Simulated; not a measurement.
CaHg:

```
Hg Ca
1.0
     3.75465    0.00000    0.00000
     0.00000    3.75465    0.00000
     0.00000    0.00000    3.75465
Hg Ca
1 1
Cartesian
  1.8773 1.8773 1.8773
  0.0000 0.0000 0.0000
```

The cell comes from a database or a generator and needn't be the stable form of this composition.

Base run:

- Program: an electronic-structure code
- Functional: LDA
- Potentials or basis: built-in PAW
- Cutoff: 420 eV (not typed: the program's choice for these potentials)
- k mesh: 5 × 5 × 5
- Occupations: fermi-dirac, width 0.05 eV
- Spin: spin-orbit coupling, no magnetisation

Its results: band gap on the k mesh none (metal or under the smearing width); pressure -4.1 GPa.

**Question.** The run is repeated on the same cell with these changes: spin from spin-orbit coupling, no magnetisation to no spin polarisation; potential files from those of the base run to others of the same set. What comes out?

**Answer.** Band gap on the k mesh none (metal or under the smearing width); pressure -3.5 GPa.

Caveats: the PAW data sets come from PBE, with cores solved anew for the run's functional, which leaves a small shift of forces and pressure; spin-orbit coupling is left out, which moves the levels of the heavy elements (some runs).

Wall times with 2 atoms in the input: LDA band structure, 2.4 s; LDA band structure with spin-orbit coupling, 13 s. They ran on 2 threads of Intel Xeon at 2.7 GHz. Each time covers all that its run computed. The hosts were shared with other jobs. The program was a development build.
